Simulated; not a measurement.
## VO2, one structure, two calculations

Cell: a structure deposited in the COD, ions relaxed with PBE at fixed cell.

```cif
data_VO2
_symmetry_space_group_name_H-M 'Pnma'
_symmetry_Int_Tables_number 62
_cell_length_a 9.3900
_cell_length_b 2.9300
_cell_length_c 4.8900
_cell_angle_alpha 90.000
_cell_angle_beta 90.000
_cell_angle_gamma 90.000
loop_
_atom_site_label
_atom_site_type_symbol
_atom_site_symmetry_multiplicity
_atom_site_Wyckoff_symbol
_atom_site_fract_x
_atom_site_fract_y
_atom_site_fract_z
V V 4 c 0.1391 0.2500 0.0768
O5 O 4 c 0.7703 0.2500 0.1440
O9 O 4 c 0.9690 0.2500 0.7987
```

One atom of each set is listed.

First run. Computed with an electronic-structure code: DFT, PBE, plane waves and PAW, scalar-relativistic, collinear spin, 420 eV cutoff, Γ-centred 4×12×8 k-points, Fermi–Dirac smearing 0.05 eV. Start moments as typed (μB): 1 on each V, none on the rest.

```json
{"site": "V", "V_zz (10²¹ V/m²)": "2.74", "η": "0.11", "m (μB)": "0.81"}
{"site": "O5", "V_zz (10²¹ V/m²)": "-2.28", "η": "0.14", "m (μB)": "-0.07"}
{"site": "O9", "V_zz (10²¹ V/m²)": "-1.24", "η": "0.73", "m (μB)": "-0.03"}
```

Second run. The same atoms and settings, except that the functional is PBEsol.

**Question.** What does the second run give?

**Answer.** 

```tsv
site	V_zz	η	change of V_zz	m (μB)
V	2.43	0.08	-0.31	0.80
O5	-2.22	0.10	+0.06	-0.07
O9	-1.11	0.80	+0.13	-0.03
```

The largest change of V_zz is on V, from 2.74 to 2.43. In per cent, |V_zz| changes by -11 on V, -3 on O (all sites that start above 2).

With no gap above 0.1 eV, as in a metal, the gradients converge slowly in k; expect changes of a tenth or more on a denser mesh. Semilocal functionals can leave a metal where correlation in the d or f shell opens a gap in the real compound, and that would change the values at and beside V. All moments are parallel here, as the start or the cell imposes; many such compounds order antiparallel, where fields and spin densities carried over to other atoms largely cancel. The magnetic order is the one that the run reached from its start moments, not necessarily the measured one.
For the first run: At this cell the principal stresses reach 7 GPa in size with PBE, which can matter for small gradients.
For the second run: At this cell the PBEsol pressure is -10 GPa (principal stresses up to 15 GPa in size), so with PBEsol the cell would shrink if it were relaxed. The largest force is 0.3 eV/Å, so the atoms aren't at the calculated equilibrium and relaxing them would move these values.

Cost: of two timed runs behind this (inputs of 12 atoms), the shorter took 57 s of wall time and the longer 3.7 min, on 4 threads of Arm Neoverse V1. Launch command: `dft run input.yaml --threads 4 --pin off --max-ram 8192MiB --backend cpu --events-out ev --progress --plain --runs-dir out`. The hosts were shared, so the times are rough. The program was a development build.
